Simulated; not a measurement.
## Convergence of YS

```
CELL_PARAMETERS angstrom
0.00000 2.76250 2.76250
2.76250 0.00000 2.76250
2.76250 2.76250 0.00000
ATOMIC_POSITIONS crystal
Y 0.50000 0.50000 0.50000
S 0.00000 0.00000 0.00000
```

Atoms are numbered in the order listed.

The cell is the one relaxed in the Materials Project (mp-1534), not relaxed further here; entries there can be hypothetical.

Spin polarisation is left out, and whether a magnetic state lies lower isn't shown here.

Theory: DFT, LDA, PAW with the program's default frozen-core files, scalar-relativistic.

Numerical set-up: a Γ-centred 10×10×10 k mesh, Fermi–Dirac smearing of 0.03 eV, cutoff 420 eV, no spin polarisation; the PAW files were made with PBE, and the program remakes their frozen cores for this functional. One setting is then changed at a time.

P includes the program's estimate of the Pulay (finite-basis) term, listed apart; without it the pressure would be far more sensitive to the cutoff.

| PAW cutoff (eV) | free energy less the base's (meV/atom) | P (GPa) | Pulay term in P (GPa) |
| --- | --- | --- | --- |
| 420 (base) | 0.0 | -5.73 | 0.01 |
| 200 | 545 | -4.44 | 19.81 |
| 250 | 91.2 | -5.73 | 4.27 |
| 350 | 1.3 | -5.73 | 0.11 |
| 600 | -0.4 | -5.73 | 0.00 |
| 800 | -0.5 | -5.73 | 0.00 |

Timing: 6 timed runs behind this (inputs of 2 atoms) needed 2.1 to 12 s of wall time each (median 3.2 s), on one thread (processor not recorded). The program was a development build.
